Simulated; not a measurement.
Carriers in CuCl (P6_3mc)

```
Cu Cl
1.0
     3.71680    0.00000    0.00000
    -1.85840    3.21884    0.00000
     0.00000    0.00000    6.18269
Cu Cl
2 2
Direct
  0.33333 0.66667 0.00867
  0.66667 0.33333 0.50867
  0.33333 0.66667 0.37633
  0.66667 0.33333 0.87633
```

Conventional cell: a = 3.717 Å, b = 3.717 Å, c = 6.183 Å, α = 90.00°, β = 90.00°, γ = 120.00°. Cu (atom 1) is surrounded by 4 Cl at 2.27 to 2.30 Å. Cl (atom 3) is surrounded by 4 Cu at 2.27 to 2.30 Å.

Unless marked otherwise, the numbers come from PBEsol, all-electron LAPW, scalar-relativistic. k mesh 8×8×4, fixed occupations, basis error target 1 meV/atom. The cell was relaxed by PAW under this functional, which moved its volume by -13 % from the database entry's.

Extrema are searched on a 10×10×6 mesh and refined by Newton steps; masses come from band slopes 0.005 Å⁻¹ away, 1/m* = (1/ħ²) d²E/dk², negative for holes (the finite step makes the lightest masses up to about 3 % heavy). k is in units of the reciprocal vectors.

Question: Where are the band edges, and is the gap direct?

Answer: The valence maximum lies at Gamma (0.000, 0.000, 0.000) and the conduction minimum at Gamma (0.000, 0.000, 0.000), so the Kohn-Sham gap of 0.599 eV is direct.

Question: What are the electron masses at the edge?

Answer: The principal masses are 0.19, 0.219, 0.219 mₑ. One valley has a density-of-states mass (m₁m₂m₃)^(1/3) = 0.209; the direction-averaged conductivity mass 3/Σ(1/mᵢ) is 0.208 mₑ.

Question: Several bands lie at or near the hole edge, or its surface isn't an ellipsoid. What are the masses by direction?

Answer: 

```
direction  branch from the edge  its level at the point (eV from the edge)   m*/mₑ
        x                     1                                      0.000   -3.16
        x                     2                                      0.000  -0.329
        x                     3                                     -0.063    -3.6
        y                     1                                      0.000   -3.16
        y                     2                                      0.000  -0.329
        y                     3                                     -0.063    -3.6
        z                     1                                      0.000      -2
        z                     2                                      0.000      -2
        z                     3                                     -0.063  -0.272
      x+y                     1                                      0.000   -3.16
      x+y                     2                                      0.000  -0.329
      x+y                     3                                     -0.063    -3.6
      x+z                     1                                      0.000   -2.45
      x+z                     2                                      0.000  -0.567
      x+z                     3                                     -0.063  -0.504
      y+z                     1                                      0.000   -2.45
      y+z                     2                                      0.000  -0.567
      y+z                     3                                     -0.063  -0.504
    x+y+z                     1                                      0.000   -2.65
    x+y+z                     2                                      0.000  -0.457
    x+y+z                     3                                     -0.063  -0.706
```

Question: Along the Cartesian direction x the conduction slope is 0.1739 eV·Å one step out. What is it four steps out, and what does that say?

Answer: 0.6853 eV·Å, 3.942 times the first; a parabola would give 4, so the band is nearly parabolic here.

Question: What gap does PAW give in the same cell?

Answer: 0.596 eV, -3 meV from the LAPW value.

Question: Cells strained by ±0.5 % (all lengths, zz alone, equal engineering shears γ in yz, zx, xy; ions relaxed) give deformation potentials. How do the edge levels move, in eV per unit strain against the centre of the top valence set?

Answer: 

| point | k | side | bands | level (eV) | d/dlnV | d/dε_zz | d/dγ | split/ε_zz | split/γ |
| --- | --- | --- | --- | --- | --- | --- | --- | --- | --- |
| Gamma | 0.00 0.00 0.00 | valence | 2 | 0.000 | 0.00 | 0.00 | 0.00* | 0.00 | 0.26 |
| Gamma | 0.00 0.00 0.00 | conduction | 1 | 0.599 | -2.15 | -1.92 | 0.01* | – | – |
| A | 0.00 0.00 -0.50 | conduction | 2 | 2.380 | -2.76 | -1.10 | 0.01 | 0.00 | 0.10 |
| M | -0.50 0.00 0.00 | valence | 1 | -0.597 | 1.34 | 4.31 | -0.09 | – | – |
| M | -0.50 0.00 0.00 | conduction | 1 | 3.483 | -2.46 | -2.65 | 3.31 | – | – |
| M | -0.50 0.50 0.00 | valence | 1 | -0.597 | 1.34 | 4.31 | 0.11 | – | – |
| M | -0.50 0.50 0.00 | conduction | 1 | 3.483 | -2.46 | -2.65 | -3.29 | – | – |
| M | 0.00 -0.50 0.00 | valence | 1 | -0.597 | 1.34 | 4.31 | 0.01 | – | – |
| M | 0.00 -0.50 0.00 | conduction | 1 | 3.483 | -2.46 | -2.65 | 0.00 | – | – |
| L | -0.50 0.00 -0.50 | conduction | 2 | 3.239 | -0.54 | -2.12 | 1.27 | 0.00 | 7.39 |
| L | -0.50 0.50 -0.50 | conduction | 2 | 3.239 | -0.54 | -2.12 | -1.27 | 0.00 | 1.98 |
| L | 0.00 -0.50 -0.50 | conduction | 2 | 3.239 | -0.54 | -2.12 | 0.01 | 0.00 | 5.41 |

Sets with another level within 0.15 eV are left out, since it mixes in under strain; the reference set stays in any case. Entries marked * vanish by symmetry to first order; what they show is the residue of the finite step. These cells use a basis error target of 0.5 meV/atom.

Caveats: semilocal gaps are low, and what follows the gap (onsets, screening, light masses) shifts with it; without spin-orbit coupling, bands that meet at the valence top are not the light and heavy holes of experiment; the frozen-core PAW files of the compared runs were fitted under PBE, their cores solved anew for this functional.

Time and hardware: 10 timed runs behind this (inputs of 4 atoms) took 5.9 s to 6.1 min of wall time each (median 62 s), on 2 threads of Arm Neoverse V2. Of these: PBEsol band structure, 81 s. Launch command: `dft run input.yaml --threads 2 --pin off --max-ram 6144MiB --backend cpu --events-out ev --progress --plain --runs-dir out`. The hosts were shared with other jobs. The program was a development build.
